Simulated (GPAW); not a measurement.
Cd:

```
Cd
1.0
    -1.78432    1.78432    1.78432
     1.78432   -1.78432    1.78432
     1.78432    1.78432   -1.78432
Cd
1
Direct
  0.00000 0.00000 0.00000
```

This isn't the form of Cd at room conditions, which is hcp.

```yaml
Program: GPAW 26.7.0
Task: relaxation of cell and atoms
Functional: r2SCAN
Potentials_or_basis: GPAW PAW data sets (gpaw-data 1.2.1)
Cutoff: 600 eV
Basis: pw
k_mesh: 10 × 10 × 10
Occupations: fermi-dirac, width 0.05 eV
Spin: no spin polarisation
```

At the start: pressure -1.8 GPa; volume 22.72 Å³/atom.

Question: Where does the relaxation end?

Answer: Over 4 steps the energy falls by 5.8 meV/atom and the volume is 21.84 Å³/atom (-3.9 %); space group Im-3m (No. 229, to 0.05 Å).

Step by step:
```
step  energy change (eV)  largest force (eV/Å)  pressure (GPa)  volume (Å³)
   1              0.0000                0.0000           -1.80        22.72
   2             -0.0026                0.0000           -1.37        22.48
   3             -0.0057                0.0000            0.24        21.73
   4             -0.0058                0.0000           -0.02        21.84
```

Final structure:
```cif
data_structure
_symmetry_space_group_name_H-M 'P 1'
_symmetry_Int_Tables_number 1
_cell_length_a 3.0498
_cell_length_b 3.0498
_cell_length_c 3.0498
_cell_angle_alpha 109.471
_cell_angle_beta 109.471
_cell_angle_gamma 109.471
_cell_volume 21.84
loop_
_atom_site_label
_atom_site_type_symbol
_atom_site_fract_x
_atom_site_fract_y
_atom_site_fract_z
_atom_site_occupancy
Cd1 Cd 0.00000 0.00000 0.00000 1
```

Caveat: the real-space grid changes only in steps as the cell moves; the PAW data sets were made with another functional, which shifts forces and pressure a little.

Cost: the r2SCAN cell relaxation behind this took 2.6 min of wall time on one thread of Arm Neoverse V2. The host was shared with other jobs, which can slow a run.
